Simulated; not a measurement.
Sb: the change of energy above lowest point with volume scale

Results calculated with an electronic-structure code, not measured. Free energy against uniform scaling of the volume at fixed shape and fractions; periodic cell, basis, potentials, k mesh and filling as listed.

The cell before it is scaled or strained (space group Pm-3m, No. 221):
```
cell vectors (Å)
   3.1600     0.0000     0.0000
   0.0000     3.1600     0.0000
   0.0000     0.0000     3.1600
atoms (fractions of the cell vectors)
Sb  0.00000  0.00000  0.00000
```

Settings of every row: functional PBE; dispersion none; potentials PAW; wave cutoff 500 eV; density cutoff 2000 eV; k mesh 7x7x7; k shift 0x0x0; occupations fermi dirac; smearing width 0.1 eV; spin none.

Limits: coarse k mesh, up to 40 meV an atom off.

```csv
row,volume scale,V (Å³/atom),energy above lowest point (meV/atom)
1,0.88,27.768,35.2
2,0.92,29.03,6.2
3,0.96,30.292,0
4,1,31.554,11.7
5,1.04,32.817,37.5
6,1.08,34.079,74.2
7,1.12,35.341,?
```

Question: what energy above lowest point should row 7 give?

Worked fit of energy above lowest point. Take u = (V_r/V)^(2/3) − 1 with V_r = 30.923 Å³ an atom, which is twice the finite (Eulerian) strain; such expansions in the strain, on which the Birch-Murnaghan equation of state is built, carry the rest volume and the bulk modulus. The shown rows have u = 0.07438, 0.04301, 0.01384, -0.01338, -0.03886, -0.06273. Least squares give energy above lowest point = 3.89 − 436.1 × u + 11195 × u² + 4425 × u³ meV/atom; a parabola predicts inner rows, each left out in turn, worse (root mean square 0.46 against 0.03 meV/atom). All shown rows lie on it to the printed digit. Its lowest point lies at u = 0.0193, or V = 30.05 Å³ an atom, and the curvature there gives the bulk modulus at fixed shape and fractions, B = (4/9)(1 + u)² E″(u)/V = 56.4 GPa. The withheld row has u = -0.08518, so the fit gives 3.89 − 436.1 × (-0.08518) + 11195 × (-0.08518)² + 4425 × (-0.08518)³ = 119.5 meV/atom.

The calculation gave 119.5 meV/atom. The fit meets it to the printed digit. This row lies beyond the range of the fit.

Timing: 7 timed runs behind this took 0.49 to 0.56 s of wall time each (median 0.5 s), on one thread (processor not recorded). The program was a development build.
